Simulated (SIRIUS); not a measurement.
**SmS in SIRIUS: convergence with density cutoff**

Input of the first run (density cutoff 3526.7 eV); the others differ in this setting and in those tied to it:

The input sirius.json:

```json
{
  "control": {
    "processing_unit": "cpu",
    "verbosity": 2,
    "num_bands_to_print": 19,
    "print_forces": true,
    "print_stress": true
  },
  "parameters": {
    "electronic_structure_method": "pseudopotential",
    "xc_functionals": ["XC_GGA_X_PBE", "XC_GGA_C_PBE"],
    "gk_cutoff": 7.1,
    "pw_cutoff": 16.1,
    "ngridk": [4, 4, 4],
    "shiftk": [0, 0, 0],
    "smearing": "gaussian",
    "smearing_width": 0.0018374661,
    "num_bands": 19,
    "num_mag_dims": 1,
    "num_dft_iter": 100,
    "energy_tol": 1e-08,
    "density_tol": 1e-06
  },
  "iterative_solver": {
    "type": "davidson",
    "min_tolerance": 1e-10
  },
  "mixer": {
    "type": "anderson",
    "beta": 0.5,
    "max_history": 8
  },
  "settings": {
    "tol_ne": 1e-10,
    "smooth_initial_mag": true
  },
  "unit_cell": {
    "lattice_vectors": [
      [0.0, 5.5557948064, 5.5557948064],
      [5.5557948064, 0.0, 5.5557948064],
      [5.5557948064, 5.5557948064, 0.0]
    ],
    "atom_coordinate_units": "lattice",
    "atom_types": ["Sm", "S"],
    "atom_files": {
      "S": "S.json",
      "Sm": "Sm.json"
    },
    "atoms": {
      "Sm": [
        [0.5, 0.5, 0.5, 0.0, 0.0, 5.0]
      ],
      "S": [
        [0.0, 0.0, 0.0, 0.0, 0.0, 0.0]
      ]
    }
  }
}
```

Potentials or basis: JTH 2.0 PBE (PAW).

Command:

```console
$ upf_to_json S.GGA_PBE-JTH.UPF
$ upf_to_json Sm.GGA_PBE-JTH.UPF
$ OMP_NUM_THREADS=1 sirius.scf --input=sirius.json --output=out.json --task=0
```

Hardware: 1 thread of Arm Neoverse N1 (shared host).

```
density cutoff  energy less the tightest run, at zero smearing (meV/atom)  SCF cycles  CPU time (s)  peak memory (GiB)
     3526.7 eV                                                      -0.59          32           210                0.5
     4457.4 eV                                                      -0.28          32           270               0.61
     5496.8 eV                                                      -0.09          38           350               0.74
     7260.1 eV                                                      -0.04          27           220               0.98
     9268.3 eV                                                      -0.01          35           320                1.3
    12408.9 eV                                                       0.00          28           330                1.9
```

Against the tightest run, the energy stays within 1 meV/atom from 3526.7 eV on. The tightest run that finished is the yardstick and may itself not be fully converged.

Caveat, for the tightest run too: the k mesh is coarse (spacing up to 0.46 Å⁻¹), so the values aren't converged; the magnetic or orbital state may not be the lowest. The state reached can hang on the start; a lower one may exist.
